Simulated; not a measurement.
Crystal: CuO.

```
CELL_PARAMETERS angstrom
2.34185 -1.71130 0.00000
-1.49182 -1.71130 -5.05787
2.34185 5.13390 0.00000
ATOMIC_POSITIONS crystal
Cu 0.32133 0.95658 0.29054
Cu 0.67867 0.04342 0.70946
Cu 0.32256 0.52186 0.68365
Cu 0.67744 0.47814 0.31635
O 0.41767 0.70732 0.00990
O 0.41393 0.79268 0.65850
O 0.22494 0.34817 0.07342
O 0.94346 0.15183 0.25818
```

Base run:

```yaml
Program: an electronic-structure code
Functional: PBE
Potentials_or_basis: built-in PAW
Cutoff: 800 eV
Density_cutoff: 3200 eV
k_mesh: 9 × 5 × 5
Occupations: fermi-dirac, width 0.05 eV
Spin: no spin polarisation
```

Its results: band gap on the k mesh none (metal or under the smearing width); pressure 55.7 GPa; largest force 16.278 eV/Å.

Q: The run is repeated on the same cell with these changes: functional from PBE to LDA; cutoff from 800 eV to 420 eV (not typed: the program's choice for these potentials); hubbard terms from none to Cu d U = 4.5 eV; hubbard projectors from none to ortho-atomic (the default). What comes out?

A: Band gap on the k mesh none (metal or under the smearing width); pressure 42.1 GPa; largest force 15.668 eV/Å.

Several settings changed at once, so the effect can't be laid on one alone.

Caveats: the pressure on the cell as given is tens of GPa; the run has no spin polarisation; forces of over 1 eV/Å show positions far from the minimum, so gaps and moduli don't describe the material at rest; semilocal functionals often make such compounds metallic where correlation or magnetic order opens a gap, which also shifts bond lengths (some runs); U without spin polarisation on a metal has little footing (some runs); the PAW data sets come from PBE, with cores solved anew for the run's functional, which leaves a small shift of forces and pressure (some runs).

Wall time of the runs with 8 atoms in the input: PBE single point, 37 s; LDA+U band structure, 41 s. They ran on 4 threads of Arm Neoverse V2. Launch command: `dft run input.yaml --threads 4 --pin off --max-ram 11264MiB --backend cpu --events-out ev --progress --plain --runs-dir out`. Each time covers all that its run computed. The hosts were shared, and the program was a development build.
